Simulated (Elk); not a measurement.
## Magneto-optics of Gd (Im-3m)

```xyz
1
Lattice="-2.0250 2.0250 2.0250 2.0250 -2.0250 2.0250 2.0250 2.0250 -2.0250" Properties=species:S:1:pos:R:3 pbc="T T T"
Gd    0.0000    0.0000    0.0000
```

Geometry: a structure as deposited in COD; nothing is relaxed.

Settings: PBE, 10×10×10 k mesh, Fermi–Dirac smearing of 0.03 eV. Elk is version 11.2.3 with local patches, all-electron APW+lo. Site moments are integrated in spheres about the atoms. Seed fields start moments on Gd↑.

Spin–orbit coupling is on, with moments along z. The ground state is converged again, to looser thresholds, on a 15×15×15 mesh, where the moments are read and the optical conductivity of independent particles is summed with a Lorentzian width of 0.2 eV and a Drude term of the same width. θ + iε = −σxy/(σxx √(1 + 4πiσxx/ω)) for light along z, polarised along x, and the spin magnetisation along +z, which has the majority spins' angular momentum along −z.

Site moments (μB): Gd 7.13. Cell moment 7.49 μB. Orbital moments in the spheres (μB, signed like the spin moments): Gd +0.214.

Where is the Kerr rotation largest under 7 eV, and what does the spectrum look like?

-0.96° at 7.0 eV, at the edge of that range.
```
ħω (eV)  rotation θ (°)  ellipticity ε (°)  Re σxx (10¹⁵ s⁻¹)  ω Im σxy (10³⁰ s⁻²)
   0.40          +0.136             +0.078               5.17               -0.096
   0.70          -0.066             +0.329               4.12               +0.044
   1.00          -0.498             +0.060               3.59               +0.299
   1.30          -0.254             -0.350               3.53               +0.205
   1.60          -0.130             -0.330               3.37               +0.124
   1.90          +0.053             -0.368               3.14               +0.033
   2.20          +0.172             -0.388               3.38               -0.028
   2.49          +0.262             -0.217               3.55               -0.128
   2.79          +0.343             -0.322               3.75               -0.233
   3.09          +0.437             -0.091               3.48               -0.415
   3.39          +0.396             +0.004               3.47               -0.416
   3.69          +0.350             +0.023               3.10               -0.345
   3.99          +0.416             +0.125               3.16               -0.431
   4.29          +0.340             +0.147               3.05               -0.360
   4.59          +0.418             +0.086               2.66               -0.400
   4.89          +0.617             +0.409               2.23               -0.408
   5.19          +0.219             +0.818               1.95               -0.008
   5.49          -0.224             +0.479               2.14               +0.172
   5.79          +0.028             +0.814               2.25               -0.022
   6.09          -0.657             +0.449               2.36               +0.609
   6.39          -0.215             -0.028               2.19               +0.177
   6.68          -0.182             +0.654               2.11               +0.226
   6.98          -0.958             +0.321               2.18               +0.891
```

Elk makes no search for lower states. An unnamed-code run of the same cell ends with similar spin moments, but no second code checked the orbital moments or the optical spectrum, which moves with the basis, the empty states and the mesh. Without U a semilocal functional puts the f levels too near the Fermi level, which can change moments and the order of magnetic states; site and cell moments are spin moments. With open f shells a run can end in a state that isn't the lowest. Elk adds the coupling by second variation, which makes splittings of heavy p states low. These are results for the start and cell typed. The real compound can order otherwise, in a larger cell, or not at all, since semilocal functionals at zero temperature often overstate magnetism.

The Elk run behind this took 2.2 min of wall time on 2 threads of Intel Xeon Platinum 8488C (Sapphire Rapids). The command was `OMP_NUM_THREADS=2 elk`. The host was shared with other jobs, which can slow a run.
